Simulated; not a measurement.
## ZnS with Cu replacing Zn: Gradients around a point defect

Defect: Cu replacing Zn, cell charge -1, 54 atoms; a supercell of ZnS (zinc blende type, F-43m) built from a COD entry, with the ions relaxed around the defect (PBE).

Space group F-43m (No. 216); a = 16.2120 Å.

| site | Wyckoff | site symmetry | x | y | z |
| --- | --- | --- | --- | --- | --- |
| Cu | 4a | -43m | 0.5000 | 0.0000 | 0.5000 |
| Zn2 | 48h | ..m | 0.6650 | 0.0019 | 0.6650 |
| Zn5 | 16e | .3m | 0.8336 | 0.8336 | 0.6664 |
| Zn9 | 16e | .3m | 0.1671 | 0.6671 | 0.8329 |
| Zn15 | 24f | 2.mm | 0.0000 | 0.6673 | 0.0000 |
| S28 | 16e | .3m | 0.4181 | 0.0819 | 0.4181 |
| S30 | 24g | 2.mm | 0.7500 | 0.0830 | 0.7500 |
| S32 | 48h | ..m | 0.7497 | 0.9166 | 0.5834 |
| S41 | 4d | -43m | 0.7500 | 0.7500 | 0.7500 |
| S45 | 16e | .3m | 0.0834 | 0.5834 | 0.9166 |

One atom of each set is listed; the run and its k-mesh use a cell of 54 atoms with edges of 11.46, 11.46, 11.46 Å.

All values are calculated (DFT, PBE, plane waves and PAW, scalar-relativistic, 420 eV cutoff, Γ-centred 2×2×2 k-points, Fermi–Dirac smearing 0.01 eV, cell charge -1), not measured.

C_Q = eQV_zz/h, which is 24.18 MHz for Q = 1 b and V_zz = 10²¹ V/m²; η = (V_xx − V_yy)/V_zz.

Moments used: Q(63Cu) = -220.0 mb; Q(33S) = -69.40 mb; Q(67Zn) = 122.0 mb.

(1) List the sites by distance from the defect with their parameters.

Results:

(1) The run is not spin-polarised.

```
site  atoms alike  distance (Å)  V_zz (10²¹ V/m²)     η  C_Q (MHz)
  Cu            1          0.00              0.00     –          0
 S28            4          2.30             -3.24  0.00       5.43
 Zn2           12          3.78             -1.81  0.25      -5.33
 S32           12          4.48             -0.38  0.80      0.637
Zn15            6          5.39             -0.33  0.91     -0.966
 S30            6          5.89              0.39  0.58     -0.663
 Zn9            4          6.62              0.45  0.00       1.32
 S41            1          7.02              0.00     –          0
```

The nearest sites are listed, then the nearest (where missing) and the farthest of each element: 8 of 10 sites, with |V_zz| up to 0.28 on the others.

In the pure host every site is cubic and has no gradient, so all of these come from the defect and its images.

The impurity has 4 S at 2.30 Å.

The defect repeats with the cell of 54 atoms, so it feels its images. S30, Zn9 and S41 lie about as near to a second image as to the first, so V_zz and η there (zeros too) aren't those beside a lone defect. The relaxation keeps the site symmetry -43m of the start, so the impurity can't leave its site; a start off the site could end lower. A uniform background compensates the cell's charge. Where η is near 1 the sign of V_zz means little.

A run of the calculation behind this (54 atoms in its input) needed 91 s of wall time on 4 threads of Arm Neoverse V2, with a peak memory of 5 GiB. Launch command: `dft run input.yaml --threads 4 --pin off --max-ram 8192MiB --backend cpu --events-out ev --progress --plain --runs-dir out`. The machine was shared, and the program was a development build.
